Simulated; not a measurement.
**Sn on a Ru site in TaRu**

Theory: DFT PBE, scalar-relativistic, plane waves, PAW. Settings: 420 eV cutoff, 4×4×4 k-mesh, Gaussian smearing of 0.10 eV, no spin polarisation.

Host crystal, relaxed:

```cif
data_structure
_symmetry_space_group_name_H-M 'P 1'
_symmetry_Int_Tables_number 1
_cell_length_a 3.0563
_cell_length_b 3.0563
_cell_length_c 3.4226
_cell_angle_alpha 90.000
_cell_angle_beta 90.000
_cell_angle_gamma 90.000
_cell_volume 31.97
loop_
_atom_site_label
_atom_site_type_symbol
_atom_site_fract_x
_atom_site_fract_y
_atom_site_fract_z
_atom_site_occupancy
Ta1 Ta 0.50000 0.50000 0.50000 1
Ru1 Ru 0.00000 0.00000 0.00000 1
```

Supercell of 32 atoms, rows in host cell vectors: -2 -2 0; 2 -2 0; 0 2 2. Atoms relax at the host's cell, keeping the symmetry that the supercell leaves at the site. The cell is small, so energies carry finite-size errors of tenths of an eV. The host is a metal. Atoms are taken from and returned to the elements' standard states.

Spin-orbit coupling is left out, which matters for the bands and energies of heavy elements.

Defect: Sn on a Ru site set at (0.000, 0.000, 0.000) of the host cell. Before relaxation its nearest neighbours are 8 Ta at 2.76 Å.

| charge | E_f at the valence band top (eV) | moment (μB) | largest move (Å) | atoms near the site |
| --- | --- | --- | --- | --- |
| 0 | 1.82 | 0.00 | 0.29 | 8 Ta at 2.88 Å |

Cost: 2 runs of about 53 core-minutes in all, on Arm Neoverse N1 (shared hosts).